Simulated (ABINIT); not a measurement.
The system is Te2Pt (Moncheite).

```
CELL_PARAMETERS angstrom
4.01000 0.00000 0.00000
-2.00500 3.47276 0.00000
0.00000 0.00000 5.20100
ATOMIC_POSITIONS crystal
Pt 0.00000 0.00000 0.00000
Te 0.66667 0.33333 0.75000
Te 0.33333 0.66667 0.25000
```

Base run:

* Program: ABINIT 10.8.3 (patched build)
* Functional: PBE
* Potentials or basis: JTH PAW PBE v2.0
* Cutoff: 544 eV
* k mesh: 8 × 8 × 5
* Occupations: fermi-dirac, width 0.05 eV
* Spin: no spin polarisation

Its results: band gap on the k mesh none (metal or under the smearing width); pressure 9.9 GPa; largest force 1.193 eV/Å.

Problem. The run is repeated on the same cell with these changes: functional from PBE to LDA-PZ; potentials or basis from JTH PAW PBE v2.0 to JTH PAW LDA v2.0. What comes out?

Solution. Band gap on the k mesh none (metal or under the smearing width); pressure 3.1 GPa; largest force 0.791 eV/Å.

Caveats: spin-orbit coupling is left out, which moves the levels of the heavy elements; forces of over 1 eV/Å show positions far from the minimum, so gaps and moduli don't describe the material at rest (some runs).

Wall-clock times with 3 atoms in the input: LDA-PZ band structure, 93 s; PBE band structure, 1.7 min. They ran on one thread of Intel Xeon Platinum 8488C (Sapphire Rapids). Launch command: `abinit run.abi > log 2>&1`. This isn't a like-for-like benchmark. The hosts were shared, so the times are rough.
